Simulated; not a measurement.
input.yaml for H2S

```yaml
crystal:
  lattice:
    - [0.0, 2.295309, 2.295309]
    - [2.295309, 0.0, 2.295309]
    - [2.295309, 2.295309, 0.0]
  atoms:
    - { symbol: H, position: [0.75, 0.75, 0.75] }
    - { symbol: H, position: [0.25, 0.25, 0.25] }
    - { symbol: S, position: [0.0, 0.0, 0.0] }
total_charge: 0.25
basis:
  ecutwfc: "32 Ry"
kpoints:
  mp_grid: { grid: [1, 1, 1], shift: [0, 0, 0.5] }
hamiltonian:
  xc: pbe
scf:
  occupations: { method: fermi_dirac, width: "0.01 Ry" }
  n_extra_bands: 5
output:
  forces: true
  stress: true
  eigenvalues: true
magnetization:
  spin_polarized: true
  initial_magnetization: 0.0
```

Command:

```bash
dft run input.yaml --threads 1 --pin off --max-ram 1331MiB --backend cpu --events-out ev --progress --plain --runs-dir out
```

Output, shortened (HF is the Harris–Foulkes energy, dr2 the density residual in eV):

```text
scf.n_extra_bands = 5 over 4 filled bands (N_el = 7.8): the run solves 9 bands
Pseudopotential: H, paw, valence charge 1, recommended cutoff 420 eV (normal)
Pseudopotential: S, paw, valence charge 6, recommended cutoff 420 eV (normal)
Crystal: 3 atoms, lattice volume = 24.185 Å³
Basis set: ecut = 435.3821 eV, 531 PW (Γ), exchange–correlation on 48×48×48 points (8 copies of the dense FFT grid, shifted against one another)
Bands: 9, of which v1, the nominal top of the filled ones, is band 4 counted from 1 (3 counted from 0)
Symmetry: 12 space group operations
k-points: 1
Initial density: superposition of atomic densities
SCF iter   1: HF=-928.597524 eV  Δρ=2.73e-2 (↑2.73e-2 ↓2.73e-2) dr2=6.66e-1  dr2_m=0.00e0  M=0.000 μB ∫|m|=0.000 μB
SCF iter   2: HF=-928.555726 eV  Δρ=2.17e-2 (↑2.17e-2 ↓2.17e-2) dr2=4.49e-1  dr2_m=0.00e0  M=0.000 μB ∫|m|=0.000 μB
SCF iter   3: HF=-928.524568 eV  Δρ=1.37e-2 (↑1.37e-2 ↓1.37e-2) dr2=1.48e-1  dr2_m=0.00e0  M=0.000 μB ∫|m|=0.000 μB
SCF iter   4: HF=-928.522287 eV  Δρ=8.39e-3 (↑8.39e-3 ↓8.39e-3) dr2=5.35e-2  dr2_m=0.00e0  M=0.000 μB ∫|m|=0.000 μB
   ...
SCF iter   7: HF=-928.522843 eV  Δρ=1.22e-5 (↑1.22e-5 ↓1.22e-5) dr2=6.92e-8  dr2_m=0.00e0  M=0.000 μB ∫|m|=0.000 μB
SCF iter   8: HF=-928.522844 eV  Δρ=1.22e-6 (↑1.22e-6 ↓1.22e-6) dr2=9.84e-10  dr2_m=0.00e0  M=0.000 μB ∫|m|=0.000 μB
SCF iter   9: F=-928.522844 eV  HF=-928.522844 eV  Δρ=7.13e-7 (↑7.13e-7 ↓7.13e-7) dr2=4.71e-10  dr2_m=0.00e0  M=0.000 μB ∫|m|=0.000 μB
SCF 1 converged in 9 iterations: F = -928.522844 eV  dr2 = 4.71e-10
SCF converged after 9 iterations
Magnetization: 0.0000 μB (3.8750 up, 3.8750 down)
Absolute magnetization: 0.0000 μB (∫|ρ↑−ρ↓|)
Per-site moments (μB) at R_I (Å): [(0.0, 0.8199), (0.0, 0.8199), (0.0, 0.8199)]
Free energy (F): -928.522844 eV
E sigma→0 (E₀):  -928.258476 eV
Entropy (-TS):   -0.528736 eV (-176.245 meV/atom)
Fermi energy:    5.940300 eV
--- Forces (eV/Å), atoms counted from 1 ---
  atom   1  H     -1.80474380    -1.80474380     1.80474380
  atom   2  H      1.80474380     1.80474380    -1.80474380
  atom   3  S      0.00000000    -0.00000000     0.00000000
--- Stress (GPa, compression-positive) ---
       38.768445     -44.477894      44.477894
      -44.477894      38.768445      44.477894
       44.477894      44.477894      38.768445
  P = ⅓ Tr σ = 38.7684 GPa (387.684 kbar)
```

These settings were drawn at random to show what each does; none of the numbers is a converged property of the crystal. The charged cell sits in a uniform compensating background.

Cost: of two timed runs behind this (PBE single point; inputs of 3 atoms), the shorter took 1.4 s of wall time and the longer 2.1 s, on one thread (processor not recorded). The program was a development build.
